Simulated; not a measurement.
ScH$_{2}$

```
CELL_PARAMETERS angstrom
0.00000 2.38409 2.38409
2.38409 0.00000 2.38409
2.38409 2.38409 0.00000
ATOMIC_POSITIONS crystal
Sc 0.00000 0.00000 0.00000
H 0.25000 0.25000 0.25000
H 0.75000 0.75000 0.75000
```

Atoms are numbered in the order listed.

The conventional cell has a = 4.768 Å, b = 4.768 Å, c = 4.768 Å, α = 90.00°, β = 90.00°, γ = 90.00°. Sc (atom 1) is surrounded by 8 H at 2.06 Å. Around H (atom 2) lie 4 Sc at 2.06 Å.

The cell is the one relaxed in the Materials Project (mp-24237), not relaxed further here; entries there can be hypothetical.

Spin polarisation is left out, and whether a magnetic state lies lower isn't shown here.

Levels of theory: DFT, r2SCAN, all-electron LAPW, scalar-relativistic; DFT, r2SCAN, PAW with the program's default frozen-core files, scalar-relativistic.

For LAPW: a Γ-centred 12×12×12 k mesh, Fermi–Dirac smearing of 0.08 eV, basis error target 1 meV/atom, no spin polarisation. PAW takes a cutoff of 500 eV at this cell (files made with PBE, cores remade for this functional). The runs share mesh, smearing and spin set-up. Values come from LAPW unless marked.

```yaml
Pressure_at_this_cell: -0.33 GPa
Löwdin_charges_with_0.06_e_of_the_cell_spilling_out_of_the_atomic_basis_so_their_sizes_and_signs_hang_on_that_basis: Sc1 0.66, H2 -0.30 e
Volume_per_atom: 61.0 bohr³
```

(1) Give the computed value. Density of states at the Fermi level (0.2 eV bin).

(2) Give the computed value. Bader charges (from the PAW run).

(3) Predict this quantity. Band gap.

Answers

(1) 0.68 states/eV per cell.

(2) Sc1 +1.65, H2 -0.82 e.

(3) none: with an odd electron count and no spin polarisation the bands can't all be full, a metal in this set-up (spin order or a larger cell could open a gap).

Of two timed runs behind this (inputs of 3 atoms), the shorter took 13 s of wall time and the longer 23 s, on one thread (processor not recorded). Launch command: `dft run input.yaml --threads 1 --pin off --max-ram 4096MiB --backend cpu --events-out ev --progress --plain --runs-dir out`. The program was a development build.
